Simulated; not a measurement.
Crystal: MnPd.

```xyz
2
Lattice="2.8770 0.0000 0.0000 0.0000 2.8770 0.0000 0.0000 0.0000 3.5850" Properties=species:S:1:pos:R:3 pbc="T T T"
Pd    1.4385    1.4385    1.7925
Mn    0.0000    0.0000    0.0000
```

Base run:

- Program: an electronic-structure code
- Functional: LDA
- Potentials or basis: built-in PAW
- Cutoff: 420 eV (not typed: the program's choice for these potentials)
- k mesh: 9 × 9 × 8
- Occupations: fermi-dirac, width 0.05 eV
- Spin: collinear spin, ferromagnetic start
- Starting moments: [0.0, 4.0] μB

Its results: band gap on the k mesh none (metal or under the smearing width); pressure -10.3 GPa; net moment 4.34 μB per cell; site moments Pd +0.37; Mn +3.82 μB.

Problem. The run is repeated on the same cell with these changes: functional from LDA to PBE. What comes out?

Solution. Band gap on the k mesh none (metal or under the smearing width); pressure 3.1 GPa; net moment 4.38 μB per cell; site moments Pd +0.36; Mn +3.91 μB.

PBE binds less tightly than LDA, so the same cell stands under more pressure.

Caveats: the PAW data sets come from PBE, with cores solved anew for the run's functional, which leaves a small shift of forces and pressure (some runs).

Wall times with 2 atoms in the input: LDA band structure, 4.5 s; PBE band structure, 4.8 s. They ran on 2 threads of Intel Xeon Platinum 8488C (Sapphire Rapids). Each time covers all that its run computed. The hosts were shared, so the times are rough. The program was a development build.
